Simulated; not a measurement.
## TiRu: strain energy, fitted

TiRu, Pm-3m, a = 3.066 Å. The structure is a COD entry; whether it is the stable form wasn't checked. The program: r2SCAN, PAW, 500 eV, Γ-centred 14×14×14 mesh on 2 atoms, Gaussian smearing 0.10 eV; no spin polarisation. Series: equal strain along all axes, cell held, atoms fixed by symmetry; x is the strain in per cent. y is the free energy over the unstrained cell, V0 = 14.413 Å³/atom.

```
x (%) y (meV/atom)
 -3.0             ?
 -2.0         39.64
 -1.0          9.58
  0.0          0.00
  1.0          8.97
  2.0         34.71
  3.0         75.63
```

Q: Fit y = c2 x² + c3 x³ to the other rows, turn c2 into a modulus, and predict the missing energy.

A: Least squares on the rows shown. y = 9.3019 x² − 0.30082 x³. In eV per unit strain² c2 is 93.02; the stiffness is B for this strain (E = 9/2 B V0 ε², shape held): 2 × 93.02 × 160.2 / (9 × 14.413) = 230 GPa. At x = -3.0 the fit asked for gives 91.84 meV/atom. The run gave 92.36 meV/atom, so the fit is 0.52 meV/atom too low, 0.56 % of the span of the series, against an rms of 0.05 meV/atom on the fitted rows. The row lies outside the fitted range. With a term in x⁴ added, a fit to the same known rows predicts 92.26 meV/atom, so most of the miss is curvature that the known rows already hold.

Time and hardware: 7 of the runs behind this (r2SCAN single point; inputs of 2 atoms) needed 6.9 to 11 s of wall time each (median 8 s), on one thread (processor not recorded). The program was a development build.
